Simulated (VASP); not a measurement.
Runs of VASP 6.6.1 on Na3Bi. The structure is hexagonal, space group P6_3/mmc (No. 194). Conventional cell: a = 5.448 Å, b = 5.448 Å, c = 9.655 Å, α = 90.00°, β = 90.00°, γ = 120.00°. Bi (site symmetry -6m2) has 11 Na at 3.15 to 3.53 Å as nearest neighbours. Na (site symmetry 3m) has 4 Bi at 3.22 to 3.53 Å and 7 Na at 3.22 to 3.53 Å as nearest neighbours. Around Na (site symmetry -6m2) lie 3 Bi at 3.15 Å and 6 Na at 3.53 Å. 

| level | potentials or basis | gap on the mesh (eV) | pressure (GPa) | relaxed volume (Å³/atom) | largest force (eV/Å) |
| --- | --- | --- | --- | --- | --- |
| BLYP | VASP PAW PBE potentials, release 64 (Bi_d, Na_pv) | none | 0.0 | 32.45 | 0.01 |
| RPBE | VASP PAW PBE potentials, release 64 (Bi_d, Na_pv) | none | 0.0 | 33.33 | 0.01 |
| optB88-vdW | VASP PAW PBE potentials, release 64 (Bi_d, Na_pv) | none | 0.0 | 30.69 | 0.01 |
| AM05 | VASP PAW PBE potentials, release 64 (Bi_d, Na_pv) | none | 0.0 | (c) | 0.01 |
| PBEsol | VASP PAW PBE potentials, release 64 (Bi_d, Na_pv) | none | 0.0 | 30.62 | 0.01 |
| rev-vdW-DF2 | VASP PAW PBE potentials, release 64 (Bi_d, Na_pv) | none | 0.0 | 30.85 | 0.01 |
| PW91 | VASP PAW PBE potentials, release 64 (Bi_d, Na_pv) | none | 0.0 | (a) | 0.01 |
| vdW-DF-cx | VASP PAW PBE potentials, release 64 (Bi_d, Na_pv) | none | 0.0 | 31.35 | 0.01 |
| LDA | VASP PAW LDA potentials, release 64 (Bi_d, Na_pv) | none | 0.0 | 28.82 | 0.01 |
| revPBE | VASP PAW PBE potentials, release 64 (Bi_d, Na_pv) | none | 0.0 | (b) | 0.01 |

Alike in all rows: task relaxation of cell and atoms; no spin polarisation; cell relaxed; k mesh 5 × 5 × 3; cutoff (eV) 600; smearing fermi-dirac 0.05 eV.

Task: Estimate the missing entries.

Result: (a) 31.69; (b) 33.14; (c) 31.18.

Caveats: spin-orbit coupling is left out, which moves the levels of the heavy elements; the PAW data sets were made with another functional, which shifts forces and pressure a little (some runs).

A k mesh can miss the band edges, and the runs leave out spin-orbit coupling on Bi.

A gap of «none» marks a metal or a gap under the smearing width.

Runs at the PBE level aren't shown here.

Run times: 10 timed runs behind this (inputs of 8 atoms) took 4 to 33 min of wall time each (median 8.5 min), on one MPI rank of Intel Xeon Platinum 8259CL (Skylake/Cascade Lake). Of these: PBEsol cell relaxation, 4 min; AM05 cell relaxation, 6.3 min; RPBE cell relaxation, 8.4 min; PW91 cell relaxation, 8.6 min; BLYP cell relaxation, 18 min; vdW-DF-cx cell relaxation, 33 min. Launch command: `mpirun -np 1 vasp_std > vasp.out`. The times give a sense of scale, and aren't a controlled comparison. The hosts were shared, so the times are rough.
